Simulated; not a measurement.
**LiBr: the effect of functional**

Crystal: LiBr.

```
CELL_PARAMETERS angstrom
0.00000 2.71347 2.71347
2.71347 0.00000 2.71347
2.71347 2.71347 0.00000
ATOMIC_POSITIONS crystal
Br 0.50000 0.50000 0.50000
Li 0.00000 0.00000 0.00000
```

The cell isn't the ideal one: volume scaled by 0.96.

Alike in all runs:

```yaml
Program: an electronic-structure code
Task: single point
Potentials_or_basis: all-electron LAPW, scalar-relativistic
Basis_error_allowed: 0.001 eV/atom
k_mesh: 8 × 8 × 8
Occupations: fermi-dirac, width 0.05 eV
Spin: no spin polarisation
```

```csv
functional,cutoff,gap on the mesh (eV),pressure (GPa)
LDA,147 eV (chosen from the basis error),?,?
PBEsol,146 eV (chosen from the basis error),4.94,-0.3
r2SCAN,147 eV (chosen from the basis error),6.02,0.9
```

Q: What does the run with functional LDA give?

A: gap on the mesh 4.83 eV; pressure -1.9 GPa.

A k mesh can miss the band edges.

Runs at the PBE level aren't shown here.

Timing: 3 timed runs behind this (inputs of 2 atoms) took 2 to 3.2 s of wall time each, on one thread of Intel Xeon Platinum 8488C (Sapphire Rapids). The hosts were shared with other jobs. The program was a development build.
